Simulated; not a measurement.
# Zr2AlSi under changes of volume

One of the cells (18.883 Å³/atom); the others are scaled copies at fixed shape and fractional positions:

```xyz
4
Lattice="3.8495 0.0000 0.0000 0.0000 1.9272 5.0905 0.0000 -1.9272 5.0905" Properties=species:S:1:pos:R:3 pbc="T T T"
Zr    1.9247    0.0000    8.7179
Zr    0.0000    0.0000    1.4602
Si    1.9247    0.0000    5.9023
Al    0.0000    0.0000    4.2817
```

The cell comes from a database or a generator and needn't be the stable form of this composition.

```yaml
Program: an electronic-structure code
Functional: PBEsol
Potentials_or_basis: all-electron LAPW, scalar-relativistic
Cutoff: 189 eV (chosen from the basis error)
Basis_error_allowed: 0.001 eV/atom
k_mesh: 7 × 7 × 7
Occupations: fermi-dirac, width 0.05 eV
Spin: no spin polarisation
```

```csv
volume (Å³/atom),energy over the lowest point (meV/atom),pressure (GPa),largest force (eV/Å)
17.750,?,?,?
18.128,1.15,1.9,0.130
18.505,0.00,-0.9,0.102
18.883,5.02,-3.3,0.076
19.261,15.61,-5.6,0.052
19.638,31.21,-7.6,0.030
20.016,51.34,-9.4,0.036
```

Q: What does the run at 17.750 Å³/atom give?

A: Energy over the lowest point 9.16 meV/atom; pressure 5.0 GPa; largest force 0.160 eV/Å.

Worked out: A Birch-Murnaghan fit of order 3 (a polynomial in V^(-2/3)) to the other rows has its minimum at 18.38 Å³/atom with B0 = V·E''(V) = 132 GPa and B' = 4.1 at fixed shape and positions, which overstates the stiffness. It gives 9.18 meV/atom at 17.750 Å³/atom, against the run's 9.16, and -dE/dV = 5.0 GPa, against 5.0.

Energies are extrapolated to zero smearing.

The runs don't all hold the same shells in valence.

Run times: 7 timed runs behind this (PBEsol single point; inputs of 4 atoms) needed 33 to 40 s of wall time each (median 39 s), on 2 threads of Arm Neoverse V2. Launch command: `dft run input.yaml --threads 2 --pin off --max-ram 8192MiB --backend cpu --events-out ev --progress --plain --runs-dir out`. The hosts were shared, so the times are rough. The program was a development build.
